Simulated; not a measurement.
# In2Pt: the cost of one run

Computed with an electronic-structure code (DFT PBE, scalar-relativistic, plane waves, PAW, unless a step's input says otherwise).

1 further run of the same task is left out (it didn't finish).

### 1 The starting structure

Symmetry: Fm-3m, No. 225, cubic system. The conventional cell has a = 6.364 Å, b = 6.364 Å, c = 6.364 Å, α = 90.00°, β = 90.00°, γ = 90.00°. In (site symmetry -43m) has 4 Pt at 2.76 Å as nearest neighbours. Pt (site symmetry m-3m) is surrounded by 8 In at 2.76 Å.

Structure file:

```
In Pt
1.0
     0.00000    3.18200    3.18200
     3.18200    0.00000    3.18200
     3.18200    3.18200    0.00000
In Pt
2 1
Cartesian
  1.5910 1.5910 1.5910
  4.7730 4.7730 4.7730
  0.0000 0.0000 0.0000
```

The structure comes from the Crystallography Open Database.

(A quick probe on a coarse mesh, which set the mesh and smearing, is not shown.)

### 3 The relaxation

input.yaml

```yaml
crystal:
  lattice:
    - [0.0, 3.1820001788, 3.1820001788]
    - [3.1820001788, 0.0, 3.1820001788]
    - [3.1820001788, 3.1820001788, 0.0]
  atoms:
    - { symbol: In, position: [0.25, 0.25, 0.25] }
    - { symbol: In, position: [0.75, 0.75, 0.75] }
    - { symbol: Pt, position: [0.0, 0.0, 0.0] }
basis:
  ecutwfc: 420
kpoints:
  mp_grid: { grid: [12, 12, 12] }
hamiltonian:
  xc: pbe
scf:
  occupations: { method: gaussian, width: 0.1 }
output:
  forces: true
  stress: true
  eigenvalues: true
relax:
  adjacent_minimum: "off"
  f_tol: 0.005
  max_steps: 80
  cell: { stress_tol: 0.05 }
```

On the command line:

```
$ dft run input.yaml --threads 4 --pin off --max-ram 10240MiB --backend cpu --events-out ev --progress --plain --runs-dir out
```

**Question.** How long does this run take on 4 threads of Arm Neoverse V1, shared host, and how much memory does it need?

About 11 s, with a peak of 0.46 GiB.
